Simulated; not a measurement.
Starting structure of a cell relaxation (symmetry kept):

```
Co Cl
1.0
     1.77650    1.02566    5.78633
    -1.77650    1.02566    5.78633
     0.00000   -2.05133    5.78633
Co Cl
1 2
Cartesian
  0.0000 0.0000 0.0000
  0.0000 0.0000 10.2268
  0.0000 0.0000 7.1322
```

Method: DFT PBE+D3(BJ), scalar-relativistic, plane waves, PAW.

Cutoff 420 eV; k points 12×12×12 on the computed 3-atom cell (Γ-centred); Gaussian smearing, width 0.02 eV; collinear spin from starting moments 2.76 0.2 0.2 μB.

Task: What does it relax to?

Result: The volume increases by 0.87 Å³/atom to 21.96 Å³/atom, and the energy falls by 26.1 meV/atom. The cell ends with a moment of 3.00 μB (only this magnetic start was tried). Final structure:
```cif
data_structure
_symmetry_space_group_name_H-M 'R-3m:H'
_symmetry_Int_Tables_number 166
_cell_length_a 3.4951
_cell_length_b 3.4951
_cell_length_c 18.6812
_cell_angle_alpha 90.000
_cell_angle_beta 90.000
_cell_angle_gamma 120.000
_cell_volume 197.63
loop_
_atom_site_label
_atom_site_type_symbol
_atom_site_symmetry_multiplicity
_atom_site_Wyckoff_symbol
_atom_site_fract_x
_atom_site_fract_y
_atom_site_fract_z
_atom_site_occupancy
Co1 Co 3 a 0.00000 0.00000 0.00000 1
Cl1 Cl 6 c 0.66667 0.33333 0.92844 1
```

Course of the relaxation (steps run on the plane waves of an earlier cell, and the basis is chosen afresh near the end, so energy and pressure can step there; trial steps that raised the energy were taken back; energies are free energies):

```tsv
step	E − E_final (meV/atom)	largest force component (eV/Å)	P (GPa)	V (Å³/atom)
1	26.1	0.573	-1.31	21.09
2	4.6	0.129	-0.08	22.07
3	2.4	0.055	-0.18	21.98
4	0.6	0.022	-0.05	21.82
5	0.6	0.004	0.04	21.86
6	0.6	0.004	-0.03	21.89
7	0.0	0.004	0.03	21.89
8	0.0	0.000	0.01	21.96
9	0.0	0.000	0.01	21.96
```

The cell holds one magnetic atom, so it can only be ferromagnetic; an antiferromagnetic order may lie lower. An atom lies near a switch of its D3 coefficient C6 between reference coordination numbers, so the dispersion energy changes steeply there and can make or shift the minimum.

Cost: 1 run of about 6.7 core-minutes, on Arm Neoverse V1 (shared hosts).